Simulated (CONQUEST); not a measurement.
MgO2 under changes of volume

One of the cells (9.382 Å³/atom); the others are scaled copies at fixed shape and fractional positions:

```xyz
12
Lattice="4.8286 0.0000 0.0000 0.0000 4.8286 0.0000 0.0000 0.0000 4.8286" Properties=species:S:1:pos:R:3 pbc="T T T"
Mg    0.0000    0.0000    0.0000
Mg    2.4143    0.0000    2.4143
Mg    0.0000    2.4143    2.4143
Mg    2.4143    2.4143    0.0000
O     0.4318    4.3968    1.9825
O     2.8461    0.4318    0.4318
O     4.3968    2.8461    4.3968
O     1.9825    1.9825    2.8461
O     2.8461    2.8461    1.9825
O     0.4318    1.9825    0.4318
O     1.9825    4.3968    4.3968
O     4.3968    0.4318    2.8461
```

The cell is a database's computed one.

- Program: CONQUEST 1.3
- Functional: PBE
- Potentials or basis: PseudoDojo NC PBE, DZ, grid of 60 × 60 × 60 points
- k mesh: 6 × 6 × 6
- Occupations: fermi-dirac, width 0.05 eV
- Spin: no spin polarisation

| volume (Å³/atom) | energy over the lowest point (meV/atom) | pressure (GPa) | gap on the mesh (eV) | largest force (eV/Å) |
| --- | --- | --- | --- | --- |
| 8.819 | 54.86 | 19.8 | 4.25 | 1.945 |
| 9.007 | 34.52 | 15.1 | 4.12 | 1.754 |
| 9.194 | 19.37 | 10.7 | 3.99 | 1.570 |
| 9.382 | 8.86 | 7.1 | 3.88 | 1.394 |
| 9.569 | ? | ? | ? | ? |
| 9.757 | 0.00 | 0.6 | 3.66 | 1.078 |
| 9.945 | 0.99 | -2.2 | 3.56 | 0.938 |

**Question.** What does the run at 9.569 Å³/atom give?

**Answer.** Energy over the lowest point 2.48 meV/atom; pressure 3.7 GPa; gap on the mesh 3.77 eV; largest force 1.237 eV/Å.

Worked out: A Birch-Murnaghan fit of order 3 (a polynomial in V^(-2/3)) to the other rows has its minimum at 9.80 Å³/atom with B0 = V·E''(V) = 151 GPa and B' = 4.0 at fixed shape and positions, which overstates the stiffness. It gives 2.53 meV/atom at 9.569 Å³/atom, against the run's 2.48, and -dE/dV = 3.7 GPa, against 3.7. A straight line through the other rows of the gap, of slope -5.73 eV per unit of ln V, gives 3.77 eV, against the run's 3.77.

Energies are extrapolated to zero smearing.

Caveats: the atomic basis is small; the basis of atomic orbitals isn't converged, which shifts pressures, moduli and gaps; forces of over 1 eV/Å show positions far from the minimum, so gaps and moduli don't describe the material at rest (some runs).

A mesh can miss the band edges.

Time and hardware: 7 timed runs behind this (PBE equation of state) took 93 s to 1.8 min of wall time each (median 1.7 min), on one thread of Intel Xeon Platinum 8488C (Sapphire Rapids). Launch command: `Conquest`. The hosts were shared with other jobs, which can slow a run.
